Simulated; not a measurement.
# NbInO4: the cost of one run

Computed, not measured: unnamed code, DFT, r2SCAN, with U = 2.53 eV and J = 0.78 eV on Nb d, no spin polarisation, plane waves, PAW.

## Step 1: Geometry

It takes space group P2/c (No. 13, monoclinic). Conventional cell: a = 4.829 Å, b = 5.763 Å, c = 5.137 Å, α = 90.00°, β = 91.13°, γ = 90.00°. In (site symmetry 2) is surrounded by 6 O at 2.10 to 2.23 Å. Nb (site symmetry 2) is surrounded by 6 O at 1.88 to 2.14 Å. Around O (site symmetry 1) lie 1 Nb at 1.88 Å and 2 In at 2.15 to 2.23 Å. Around O (site symmetry 1) lie 2 Nb at 1.98 to 2.14 Å and 1 In at 2.10 Å.

As a file:

```
CELL_PARAMETERS angstrom
5.13657 0.00000 0.00000
0.00000 5.76257 0.00000
-0.09522 0.00000 4.82758
ATOMIC_POSITIONS crystal
In 0.25000 0.31750 0.50000
In 0.75000 0.68250 0.50000
Nb 0.25000 0.82210 0.00000
Nb 0.75000 0.17790 0.00000
O 0.90100 0.38200 0.26000
O 0.59900 0.38200 0.74000
O 0.09900 0.61800 0.74000
O 0.40100 0.61800 0.26000
O 0.43800 0.10200 0.21700
O 0.06200 0.10200 0.78300
O 0.56200 0.89800 0.78300
O 0.93800 0.89800 0.21700
```

Its first density is an earlier solution for the same cell, read from a checkpoint.

## Step 2: The calculation

input.yaml reads:

```yaml
crystal:
  lattice:
    - [5.136571, 0.0, 0.0]
    - [0.0, 5.762565, 0.0]
    - [-0.095222, 0.0, 4.827577]
  atoms:
    - { symbol: In, position: [0.25, 0.3175, 0.5] }
    - { symbol: In, position: [0.75, 0.6825, 0.5] }
    - { symbol: Nb, position: [0.25, 0.8221, 0.0] }
    - { symbol: Nb, position: [0.75, 0.1779, 0.0] }
    - { symbol: O, position: [0.901, 0.382, 0.26] }
    - { symbol: O, position: [0.599, 0.382, 0.74] }
    - { symbol: O, position: [0.099, 0.618, 0.74] }
    - { symbol: O, position: [0.401, 0.618, 0.26] }
    - { symbol: O, position: [0.438, 0.102, 0.217] }
    - { symbol: O, position: [0.062, 0.102, 0.783] }
    - { symbol: O, position: [0.562, 0.898, 0.783] }
    - { symbol: O, position: [0.938, 0.898, 0.217] }
  symmetry: { tolerance: 0.0003 }
kpoints:
  mp_grid: { grid: [5, 5, 5], shift: [0, 0, 0] }
  band_path:
    path:
      - [0.0, 0.0, 0.0]
      - [0.0, -0.5, 0.0]
      - [0.5, -0.5, 0.0]
      - [0.5, 0.0, 0.0]
      - [0.0, 0.0, 0.0]
      - [0.5, 0.0, -0.5]
      - [0.5, -0.5, -0.5]
      - [0.0, -0.5, 0.0]
      - [0.0, -0.5, -0.5]
    npoints: 6
magnetization:
  spin_polarized: false
scf:
  occupations: { method: fermi_dirac }
  lower_state_search: "off"
  max_iter: 200
hamiltonian:
  pseudopotentials: { kind: paw }
  xc: r2scan
  hubbard:
    projectors: all-electron-ortho-atomic
    sites: [{ species: Nb, l: d, u: 2.53, j: 0.78 }]
basis:
  ecutwfc: 500
  fft_grid_basis: typed
output:
  forces: true
  stress: true
  eigenvalues: true
  bader: true
  populations: true
  elf: true
  write_potential: true
  volumetric_format: npy
  dos:
    e_range: [-12, 8]
    de: 0.05
    projected: { site_lists: { In: [In], Nb: [Nb], O: [O] } }
checkpoint:
  read: saved_state
```

Q: Estimate wall time and peak memory on 1 thread of an x86-64 CPU, shared host.

About 3.6 min, with a peak of 1.3 GiB.
